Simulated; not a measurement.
TiAs:

```
As Ti
1.0
     3.68019    0.00000    0.00000
    -1.84009    3.18714    0.00000
     0.00000    0.00000    6.02367
As Ti
2 2
Cartesian
  0.0000 2.1248 1.5059
  1.8401 1.0624 4.5178
  0.0000 0.0000 0.0000
  0.0000 0.0000 3.0118
```

The cell is a database's computed one.

Base run:

| Quantity | Value |
| --- | --- |
| Program | unnamed code |
| Functional | PBEsol |
| Potentials or basis | built-in PAW |
| Cutoff | 420 eV (not typed: the program's choice for these potentials) |
| k mesh | 8 × 8 × 5 |
| Occupations | fermi-dirac, width 0.05 eV |
| Spin | no spin polarisation |
| Hubbard terms | Ti d U = 5 eV |

Its results: band gap on the k mesh none (metal or under the smearing width); pressure 3.7 GPa.

Question: The run is repeated on the same cell with these changes: hubbard terms from Ti d U = 5 eV to Ti d U = 6 eV. What comes out?

Answer: Band gap on the k mesh none (metal or under the smearing width); pressure 6.2 GPa.

Caveats: U without spin polarisation on a metal has little footing; the PAW data sets come from PBE, with cores solved anew for the run's functional, which leaves a small shift of forces and pressure; the U is typed as a test and isn't derived for this compound.

Run times: of two timed runs behind this (PBEsol+U band structure; inputs of 4 atoms), the shorter took 9.1 s of wall time and the longer 9.4 s, on 2 threads of Arm Neoverse V1. Launch command: `dft run input.yaml --threads 2 --pin off --max-ram 5632MiB --backend cpu --events-out ev --progress --plain --runs-dir out`. The hosts were shared, so the times are rough. The program was a development build.
